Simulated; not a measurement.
**How far is PAW off for LuPt3?**

```
CELL_PARAMETERS angstrom
4.02700 0.00000 0.00000
0.00000 4.02700 0.00000
0.00000 0.00000 4.02700
ATOMIC_POSITIONS crystal
Lu 0.00000 0.00000 0.00000
Pt 0.00000 0.50000 0.50000
Pt 0.50000 0.00000 0.50000
Pt 0.50000 0.50000 0.00000
```

Atom numbers follow the list: Lu1, Pt2, Pt3, Pt4.

The cell comes from COD entry 1523563, which wasn't checked; take it as a given geometry.

Spin polarisation is left out, and whether a magnetic state lies lower isn't shown here.

Spin–orbit coupling is left out, though it moves levels of the heavy atoms by tenths of an eV or more.

Levels of theory: DFT, LDA, PAW with the program's default frozen-core files, scalar-relativistic; DFT, LDA, all-electron LAPW, scalar-relativistic.

For PAW: a Γ-centred 8×8×8 k mesh, Fermi–Dirac smearing of 0.03 eV, cutoff 420 eV, no spin polarisation; the PAW files were made with PBE, and the program remakes their frozen cores for this functional. LAPW targets a basis error of 1 meV/atom. The runs share mesh, smearing and spin set-up. Plane-wave (PAW) pressures include the program's estimate of the Pulay term.

Stress and pressure are positive in compression.

Levels count from the Fermi level.

PAW results:

```json
{"quantity": "pressure (GPa)", "PAW": "-5.44"}
{"quantity": "highest filled level at R (eV)", "PAW": "-0.205"}
{"quantity": "lowest empty level at R (eV)", "PAW": "0.012"}
{"quantity": "highest filled level at M (eV)", "PAW": "-1.233"}
{"quantity": "lowest empty level at M (eV)", "PAW": "1.882"}
```

Task: What does all-electron LAPW give for the same quantities?

Result: 
```tsv
quantity	LAPW
pressure (GPa)	-5.43
highest filled level at R (eV)	-0.209
lowest empty level at R (eV)	0.014
highest filled level at M (eV)	-1.234
lowest empty level at M (eV)	1.882
```

Cost: of two timed runs behind this (inputs of 4 atoms), the shorter took 40 s of wall time and the longer 4.1 min, on one thread of Arm Neoverse V1. Launch command: `dft run input.yaml --threads 1 --pin off --max-ram 4096MiB --backend cpu --events-out ev --progress --plain --runs-dir out`. The hosts were shared, and the program was a development build.
